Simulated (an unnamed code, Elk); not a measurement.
# Ir (Fm-3m): two all-electron programs compared

```yaml
crystal:
  lattice:
    - [0.00000, 1.91560, 1.91560]
    - [1.91560, 0.00000, 1.91560]
    - [1.91560, 1.91560, 0.00000]
  atoms:
    - { symbol: Ir, position: [0.00000, 0.00000, 0.00000] }
```

Cell and positions are as listed in the database, not relaxed. Both programs use LDA, scalar-relativistic bands, a 12×12×12 mesh for the density and a 20×20×20 mesh for the levels. Elk 11.2.3 with local patches: APW+lo, RKmax 7.5, extra and conduction local orbitals on the fine mesh. The unnamed code: LAPW with a basis error target of 1 meV/atom.

(1) How do the interband spectra along x compare, as means of ε₂ over windows of 3 eV (independent particles; Gaussian lines of σ = 0.15 eV in the unnamed code, Lorentzian lines of half width 0.19 eV in Elk)?

(2) And the Drude plasma energy along x?

## Answers

(1) 

| window (eV) | Elk | unnamed code | unnamed code/Elk |
| --- | --- | --- | --- |
| 3 to 6 | 10.21 | 10.08 | 0.99 |
| 6 to 9 | 3.87 | 3.70 | 0.95 |
| 9 to 12 | 4.57 | 4.72 | 1.03 |
| 12 to 15 | 2.43 | 2.34 | 0.96 |
| 15 to 18 | 2.68 | 2.63 | 0.98 |
| 18 to 21 | 3.91 | 4.11 | 1.05 |
| 21 to 24 | 2.23 | 2.23 | 1.00 |

Lorentzian tails move some weight between windows, most of all next to a gap or a strong peak.

(2) Elk's sum at the mesh points (smearing 0.19 eV) gives 10.31 eV, the unnamed code's at the mesh points (smearing 0.027 eV) 5.95 eV, and a sum over the unnamed code's slopes with each state quadratic over its cell 10.70 eV. Sums at mesh points hang on mesh and smearing, so their spread is mostly sampling and not basis.

Caveats: no spin-orbit coupling on heavy atoms; an audit marked the listed cell as up to 0.3 per cent off later refinements; these sums move with the mesh, by several per cent and more for small sheets.

Wall time: LDA band structure in the unnamed code, 45 s, on one thread of Intel Xeon Platinum 8488C (Sapphire Rapids). The hosts were shared, and the unnamed code was a development build.
